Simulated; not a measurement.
**Ta2Se: the effect of functional**

Crystal: Ta2Se.

```
Ta Se
1.0
     3.37500    0.00000    0.00000
     0.00000    3.37500    0.00000
     0.00000    0.00000    9.83200
Ta Se
4 2
Direct
  0.00000 0.50000 0.92240
  0.50000 0.00000 0.07760
  0.00000 0.50000 0.24470
  0.50000 0.00000 0.75530
  0.00000 0.50000 0.63350
  0.50000 0.00000 0.36650
```

Alike in all runs:

| Property | Result |
| --- | --- |
| Program | unnamed code |
| Task | band structure |
| Potentials or basis | all-electron LAPW, scalar-relativistic |
| Cutoff | 251 eV |
| Density cutoff | 1005 eV |
| Basis error allowed | 0.002 eV/atom |
| k mesh | 8 × 8 × 3 |
| Occupations | fermi-dirac, width 0.05 eV |
| Spin | no spin polarisation |

One run gave: pressure -6.7 GPa; largest force 0.31 eV/Å. Which functional did it use?
A. LDA
B. r2SCAN
C. PBEsol

A.

| functional | pressure (GPa) | largest force (eV/Å) |
| --- | --- | --- |
| PBEsol | -2.9 | 0.17 |
| LDA | -6.7 | 0.31 |
| r2SCAN | 0.7 | 0.16 |

Not every run made on this cell is shown here.

Wall time of the runs with 6 atoms in the input: LDA band structure, 1.8 min; PBEsol band structure, 1.8 min; r2SCAN band structure, 1.9 min. They ran on 4 threads of Arm Neoverse N1. Each time covers all that its run computed. The hosts were shared with other jobs. The program was a development build.
